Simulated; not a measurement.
Theory: DFT PBEsol, scalar-relativistic, plane waves, PAW. Settings: cutoff 420 eV, Γ-centred meshes no coarser than 0.19 Å⁻¹ for metals and 0.3 Å⁻¹ for insulators (2π included), Gaussian smearing.

All energies are static (0 K, no zero-point motion). Only the structures computed here compete, so a lower one can exist. For metals, differences of a few meV/atom aren't resolved. Spin–orbit coupling is left out. No run is spin-polarised.

17 distinct structures were compared, and only named types are asked about.

Problem. Which is lower for Os, the omega or the bcc structure, and by how much?

Solution. The omega structure, by 551 meV/atom. It takes 14.3 Å³/atom against 14.4.

Problem. Which is lower for Os, the omega or the alpha-boron structure, and by how much?

Solution. The omega structure, by 870 meV/atom. It takes 14.3 Å³/atom against 19.3.

Problem. Which is lower for Os, the bcc or the simple hexagonal structure, and by how much?

Solution. The bcc structure, by 286 meV/atom. It takes 14.4 Å³/atom against 15.3.

Cost: 26 of the runs behind this (PBEsol cell relaxation) needed 2.5 s to 9.2 min of wall time each (median 39 s), on 1 to 4 threads of Intel Xeon 6975P-C (Granite Rapids) or Intel Xeon Platinum 8488C (Sapphire Rapids), where recorded. Some hosts were shared, and the program was a development build.
